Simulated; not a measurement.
**How much do the gradients of WO₃ depend on the method?**

Cell: a computed structure from the Materials Project (it need not be an observed phase).

```cif
data_WO3
_symmetry_space_group_name_H-M 'P2_1/c'
_symmetry_Int_Tables_number 14
_cell_length_a 5.3058
_cell_length_b 5.2073
_cell_length_c 7.6932
_cell_angle_alpha 90.000
_cell_angle_beta 91.502
_cell_angle_gamma 90.000
loop_
_atom_site_label
_atom_site_type_symbol
_atom_site_symmetry_multiplicity
_atom_site_Wyckoff_symbol
_atom_site_fract_x
_atom_site_fract_y
_atom_site_fract_z
W W 4 e 0.7458 0.2683 0.7168
O5 O 4 e 0.4593 0.0346 0.2160
O6 O 4 e 0.2517 0.6829 0.0061
O8 O 4 e 0.0332 0.0373 0.7838
```

One atom of each set is listed.

First run. All values are calculated (DFT, PBE, plane waves and PAW, scalar-relativistic, 420 eV cutoff, Γ-centred 4×5×3 k-points, Fermi–Dirac smearing 0.02 eV), not measured.

```
site  V_zz (10²¹ V/m²)     η
   W             14.30  0.35
  O5              4.30  0.10
  O6              2.72  0.13
  O8              3.88  0.36
```

Second run. The same atoms and settings, except that the functional is r2SCAN and the cutoff is 500 eV.

Question: Given the first result, estimate the second.

Answer: 

| site | V_zz | η | change of V_zz |
| --- | --- | --- | --- |
| W | 14.74 | 0.35 | +0.44 |
| O5 | 4.54 | 0.09 | +0.24 |
| O6 | 2.82 | 0.13 | +0.10 |
| O8 | 4.12 | 0.34 | +0.24 |

The largest change of V_zz is on W, from 14.30 to 14.74. In per cent, |V_zz| changes by +3 on W, +4 to +6 on O (all sites that start above 0.5).

Without spin–orbit coupling the gradients at and beside W can be off by some per cent, at some sites by more.
For the second run: The largest force is 0.4 eV/Å, so the atoms aren't at the calculated equilibrium and relaxing them would move these values.

Time and hardware: of two timed runs behind this (inputs of 16 atoms), the shorter needed 23 s of wall time and the longer 46 s, on one thread of Intel Xeon Platinum 8488C (Sapphire Rapids). Launch command: `dft run input.yaml --threads 1 --pin off --max-ram 2560MiB --backend cpu --events-out ev --progress --plain --runs-dir out`. The hosts were shared, so the times are rough. The program was a development build.
